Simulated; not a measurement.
# Relaxation of TaSe₂, step by step

Level of theory: DFT, PBEsol, scalar-relativistic, collinear spin; plane waves to 420 eV with PAW datasets, 10×10×4 k-mesh, Gaussian smearing of 0.05 eV; PAW files: the program's generated set soft_2.

The chain of runs began from a cell as deposited in COD, expanded in volume.

```yaml
crystal:
  lattice:
    - [3.4626124408, 0.0, 0.0]
    - [-1.7313062204, 2.9987103372, 0.0]
    - [0.0, 0.0, 12.8308420421]
  atoms:
    - { symbol: Ta, position: [0.0, 0.0, 0.25], spin: 1.0 }
    - { symbol: Ta, position: [0.0, 0.0, 0.75], spin: 1.0 }
    - { symbol: Se, position: [0.3333333333, 0.6666666667, 0.118] }
    - { symbol: Se, position: [0.6666666667, 0.3333333333, 0.618] }
    - { symbol: Se, position: [0.3333333333, 0.6666666667, 0.382] }
    - { symbol: Se, position: [0.6666666667, 0.3333333333, 0.882] }
basis:
  ecutwfc: 420
  ecutrho_ratio: 4
kpoints:
  mp_grid: { grid: [10, 10, 4] }
hamiltonian:
  xc: pbesol
scf:
  occupations: { method: gaussian, width: 0.05 }
output:
  forces: true
  stress: true
  eigenvalues: true
  populations: true
magnetization:
  spin_polarized: true
relax:
  f_tol: 0.01
  max_steps: 60
  cell: { stress_tol: 0.04 }
```

Launched as:
```sh
dft run input.yaml --threads 4 --pin off --max-ram 7168MiB --backend cpu --events-out ev --progress --plain --runs-dir out
```

Positions (Å) and forces (eV/Å) at the first step:

```xyz
6
Lattice="3.463 0.000 0.000 -1.731 2.999 0.000 0.000 0.000 12.831" Properties=species:S:1:pos:R:3:forces:R:3 pbc="T T T"
Ta    0.000    0.000    3.208    0.000    0.000    0.000
Ta    0.000    0.000    9.623    0.000    0.000    0.000
Se    0.000    1.999    1.514    0.000    0.000    0.540
Se    1.731    1.000    7.929    0.000    0.000    0.540
Se    0.000    1.999    4.901    0.000    0.000   -0.540
Se    1.731    1.000   11.317    0.000    0.000   -0.540
```

Task: Where does the relaxation end?

Result: After 5 further evaluations the energy is 12.7 meV/atom lower and the largest force component 0.003 eV/Å; space group P6_3/mmc.
```xyz
6
Lattice="3.414 0.000 0.000 -1.707 2.957 0.000 0.000 0.000 12.660" Properties=species:S:1:pos:R:3 pbc="T T T"
Ta    0.000    0.000    3.165
Ta    0.000    0.000    9.495
Se    0.000    1.971    1.493
Se    1.707    0.986    7.823
Se    0.000    1.971    4.837
Se    1.707    0.986   11.167
```

The course:

```tsv
step	E − E(end) (meV/atom)	largest force component (eV/Å)	P (GPa)	a (Å)	b (Å)	c (Å)	accepted
1	12.75	0.540	-4.43	3.463	3.463	12.831	yes
2	30.60	0.868	7.90	3.334	3.334	12.709	no
3	0.21	0.018	-0.42	3.425	3.425	12.694	yes
4	1.04	0.133	0.25	3.396	3.396	12.643	no
5	-0.15	0.002	0.00	3.414	3.414	12.660	yes
6	0.00	0.003	-0.01	3.414	3.414	12.660	yes
```

Late in the path the plane-wave basis is renewed for the changed cell, which shifts energy and pressure at the same geometry (Pulay error), so rows before the renewal hold an offset.

Step 3 in full:

```xyz
6
Lattice="3.425 0.000 0.000 -1.712 2.966 0.000 0.000 0.000 12.694" Properties=species:S:1:pos:R:3:forces:R:3 pbc="T T T"
Ta    0.000    0.000    3.174    0.000    0.000    0.000
Ta    0.000    0.000    9.521    0.000    0.000    0.000
Se    0.000    1.977    1.506    0.000    0.000   -0.018
Se    1.712    0.989    7.853    0.000    0.000   -0.018
Se    0.000    1.977    4.842    0.000    0.000    0.018
Se    1.712    0.989   11.189    0.000    0.000    0.018
```

Cost: 78 s on 4 threads of Arm Neoverse V2, with other jobs on the host, peak memory 0.81 GiB.

These numbers lack spin–orbit coupling. The starting moments died out; a magnetic state reached from other starts isn't excluded. The structure is layered, and this functional has no dispersion term, so the layers' spacing is poorly fixed, often too long, and so is what hangs on it.
